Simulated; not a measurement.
The system is SnS.

```xyz
4
Lattice="2.0740 -5.7400 0.0000 2.0740 5.7400 0.0000 0.0000 0.0000 4.1770" Properties=species:S:1:pos:R:3 pbc="T T T"
Sn    2.0740    4.3624    3.1327
Sn    2.0740   -4.3624    1.0442
S     2.0740    1.7335    3.1327
S     2.0740   -1.7335    1.0442
```

Measurements of this composition are mostly on another form, of space group No. 62.

Program: an electronic-structure code. Alike in all runs: task band structure; potentials or basis built-in PAW; no spin polarisation; cell as given; k mesh 4 × 4 × 4; smearing fermi-dirac 0.05 eV.

**Question.** Order these runs on this cell by their band gap on the k mesh, lowest first.
A. level r2SCAN50; cutoff (eV) 500
B. level HSEsol; cutoff (eV) 420
C. level r2SCAN0; cutoff (eV) 500

**Answer.** B (1.21 eV), C (1.98 eV), A (3.07 eV).

Caveats: the k mesh misses the band edges, so the gap on the mesh is wider than the one along the path; spin-orbit coupling is left out, which moves the levels of the heavy elements; the cell was measured hot, at 905 K; forces of over 1 eV/Å show positions far from the minimum, so gaps and moduli don't describe the material at rest (some runs).

Wall time of the runs with 4 atoms in the input: HSEsol band structure, 16 min; r2SCAN0 band structure, 24 min; r2SCAN50 band structure, 26 min. They ran on 2 threads of Intel Xeon at 2.5 GHz (Skylake/Cascade Lake). This isn't a like-for-like benchmark. The hosts were shared, so the times are rough. The program was a development build.
